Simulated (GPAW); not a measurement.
The system is YGa2.

```
CELL_PARAMETERS angstrom
4.21700 0.00000 0.00000
-2.10850 3.65203 0.00000
0.00000 0.00000 4.11100
ATOMIC_POSITIONS crystal
Y 0.00000 0.00000 0.00000
Ga 0.66667 0.33333 0.50000
Ga 0.33333 0.66667 0.50000
```

```yaml
Program: GPAW 26.7.0
Task: single point
Functional: PBE
Potentials_or_basis: GPAW PAW data sets (gpaw-data 1.2.1)
Cutoff: 600 eV
Basis: pw
k_mesh: 7 × 7 × 7
Occupations: fermi-dirac, width 0.05 eV
Spin: no spin polarisation
```

On this cell: pressure 0.7 GPa; largest force under 0.003 eV/Å; band gap on the k mesh none (metal or under the smearing width).

The same run follows on a disturbed copy (atoms moved at random, drawn with an rms of 0.05 Å):

```
Y Ga
1.0
     4.21700    0.00000    0.00000
    -2.10850    3.65203    0.00000
     0.00000    0.00000    4.11100
Y Ga
1 2
Direct
  0.01211 0.00052 0.99727
  0.67040 0.33980 0.49469
  0.34084 0.67106 0.50134
```

What does the disturbed cell give?

The energy (extrapolated to zero smearing) moves by +2.0 meV/atom; pressure 0.7 GPa; largest force 0.300 eV/Å; band gap on the k mesh none (metal or under the smearing width).

Forces on the atoms (eV/Å):
```
Y   -0.163  0.076  0.013
Ga   0.278 -0.113 -0.008
Ga  -0.115  0.037 -0.005
```

Stress tensor (GPa, compression positive):
```
 1.22 -0.37 -0.01
-0.37  0.93  0.01
-0.01  0.01  0.06
```

Timing: of two timed runs behind this (PBE single point; inputs of 3 atoms), the shorter took 24 s of wall time and the longer 1.8 min, on one thread of Arm Neoverse V1. The hosts were shared with other jobs.
